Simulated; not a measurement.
# Rb2PdC2 (P-3m1): exact exchange against the cheap answer

An exercise on one series of results from a longer session: the logs are not shown, and one member is left open.

Program: an electronic-structure code. Level of theory: DFT at several levels, plane waves, PAW. These are calculated values, not measurements.

2 further runs of the same task are left out: 1 that didn't finish, 1 set aside as unsound or not needed. Runs told in other sessions of the task aren't counted.

**Starting point**

The structure is trigonal, space group P-3m1 (No. 164). The conventional cell has a = 5.362 Å, b = 5.362 Å, c = 5.281 Å, α = 90.00°, β = 90.00°, γ = 120.00°. Rb (site symmetry 3m) has 6 C at 3.14 to 3.58 Å and 3 Pd at 3.43 Å in its first shell of neighbours. Around Pd (site symmetry -3m) lie 2 C at 2.01 Å. C (site symmetry 3m) has 1 C at 1.27 Å and 1 Pd at 2.01 Å in its first shell of neighbours.

As a file:

```cif
data_structure
_symmetry_space_group_name_H-M 'P 1'
_symmetry_Int_Tables_number 1
_cell_length_a 5.3623
_cell_length_b 5.3623
_cell_length_c 5.2806
_cell_angle_alpha 90.000
_cell_angle_beta 90.000
_cell_angle_gamma 120.000
_cell_volume 131.49
loop_
_atom_site_label
_atom_site_type_symbol
_atom_site_fract_x
_atom_site_fract_y
_atom_site_fract_z
_atom_site_occupancy
Rb1 Rb 0.33333 0.66667 0.27965 1
Rb2 Rb 0.66667 0.33333 0.72035 1
Pd1 Pd 0.00000 0.00000 0.00000 1
C1 C 0.00000 0.00000 0.37991 1
C2 C 0.00000 0.00000 0.62009 1
```

At PBE, an earlier run found 0.97 GPa for this cell of 26.299 Å³/atom (6×6×4 mesh), gap on the mesh 1.58 eV.

All runs below keep this geometry.

Levels to run, all on a 4×4×4 mesh: PBE; HSE06 form (screening 0.1 Å⁻¹); PBE0 form (fraction 0.4); HSE06 form (fraction 0.5); PBE0 form (fraction 0.35). Hardware: 4 threads of Arm Neoverse V1, shared host.

The first run:

input.yaml reads:

```yaml
crystal:
  lattice:
    - [5.3622565944, 1.0e-10, 0.0]
    - [-2.6811282972, 4.6438504323, 0.0]
    - [0.0, 0.0, 5.2806018528]
  atoms:
    - { symbol: Rb, position: [0.3333333333, 0.6666666667, 0.2796471772] }
    - { symbol: Rb, position: [0.6666666667, 0.3333333333, 0.7203528228] }
    - { symbol: Pd, position: [0.0, 0.0, 0.0] }
    - { symbol: C, position: [0.0, 0.0, 0.3799072417] }
    - { symbol: C, position: [0.0, 0.0, 0.6200927583] }
basis:
  ecutwfc: 420
  ecutrho_ratio: 4
kpoints:
  mp_grid: { grid: [4, 4, 4] }
hamiltonian:
  xc: pbe
scf:
  occupations: { method: gaussian, width: 0.05 }
output:
  forces: true
  stress: true
  eigenvalues: true
  populations: true
  write_density: true
  write_potential: true
  elf: true
  volumetric_format: npy
```

Command:

```sh
> dft run input.yaml --threads 4 --pin off --max-ram 8192MiB --backend cpu --events-out ev --progress --plain --runs-dir out
```

Steps of the session up to this table: PBE; HSE06 form (screening 0.1 Å⁻¹); PBE0 form (fraction 0.4); HSE06 form (fraction 0.5); PBE0 form (fraction 0.35).

One table of the session follows, with a row left open; its other results are not shown here.

It belongs to the step «The sweep». 

```
                         level  gap on the mesh (eV)
                           PBE                  1.58
HSE06 form (screening 0.1 Å⁻¹)                  2.74
      PBE0 form (fraction 0.4)                  4.10
     HSE06 form (fraction 0.5)                  3.39
     PBE0 form (fraction 0.35)                     ?
```

Estimate the missing values for PBE0 form (fraction 0.35).

The run gave: gap on the mesh (eV): 3.77. In the column «gap on the mesh (eV)» it lies between HSE06 form (fraction 0.5) (3.39) and PBE0 form (fraction 0.4) (4.10).

Against 1.58 eV at PBE, the runs with exact exchange give 2.74 (HSE06 form (screening 0.1 Å⁻¹)) to 4.10 eV (PBE0 form (fraction 0.4)). Gaps are over this coarse mesh alone, and total energies of different levels can't be compared. The program warned that the SCF threshold is loose for the stress of this hybrid run.

To keep in mind: Warnings in the runs' records: stress scf threshold loose, stress exchange threshold loose.

Cost: 6 timed runs behind this (inputs of 5 atoms) took 1.7 to 32 s of wall time each (median 28 s), on 4 threads of Arm Neoverse V1. Of these: PBE single point, 1.7 s; PBE fixed-volume relaxation, 5.5 s. This isn't a like-for-like benchmark. The machines were shared, and the program was a development build.
